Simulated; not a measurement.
## LiGaSe2: reading a single point

```
Li Se Ga
1.0
     6.74938    0.00000    0.00000
     0.00000    8.13739    0.00000
     0.00000    0.00000    6.45597
Li Se Ga
4 8 4
Direct
  0.41000 0.87800 0.11800
  0.59000 0.12200 0.61800
  0.09000 0.37800 0.61800
  0.91000 0.62200 0.11800
  0.90640 0.63480 0.50640
  0.09360 0.36520 0.00640
  0.59360 0.13480 0.00640
  0.40640 0.86520 0.50640
  0.06610 0.88140 0.99070
  0.93390 0.11860 0.49070
  0.43390 0.38140 0.49070
  0.56610 0.61860 0.99070
  0.07300 0.87410 0.62290
  0.92700 0.12590 0.12290
  0.42700 0.37410 0.12290
  0.57300 0.62590 0.62290
```

Single point with r2SCAN, no spin polarisation. Cutoff 500 eV, PAW datasets, 4×3×4 Γ-centred k mesh, fermi-dirac filling (width 0.1 eV).

Q: Metal or insulator? Give the gap.

A: The gap on the k mesh is 3.05 eV; the mesh may miss the band edges, so the true gap of this level can be smaller.

Q: What is the character of the valence top and the conduction bottom?

A: Within 0.7 eV of the edges, the states project mainly on Se p (96 %) below the gap and on Se p (33 %), Ga s (33 %) and Ga p (15 %) above it.

Q: What is the formation energy?

A: -1.04 eV an atom against the elements' usual phases (free molecules for gases, crystals otherwise, with no correction for O₂ or N₂), so it is bound against them; other compounds may still compete. Relaxing would lower it.

Q: What do density and ELF say about some of the short contacts?

A: Se–Ga at 2.36 Å: least valence density 0.55 e/Å³ and ELF 0.54 there. Li–Se at 2.46 Å: least valence density 0.14 e/Å³ and ELF 0.03 there, a closed-shell (ionic or weak) contact. Both are smooth PAW fields, read partly inside the augmentation spheres.

Origin: a database entry at a rescaled volume. Caveats: an odd or shifted mesh can miss the band edges, so this level's true gap may be smaller.

The run behind this (16 atoms in its input) took 4 min (wall time) on one thread (processor not recorded). The program was a development build.
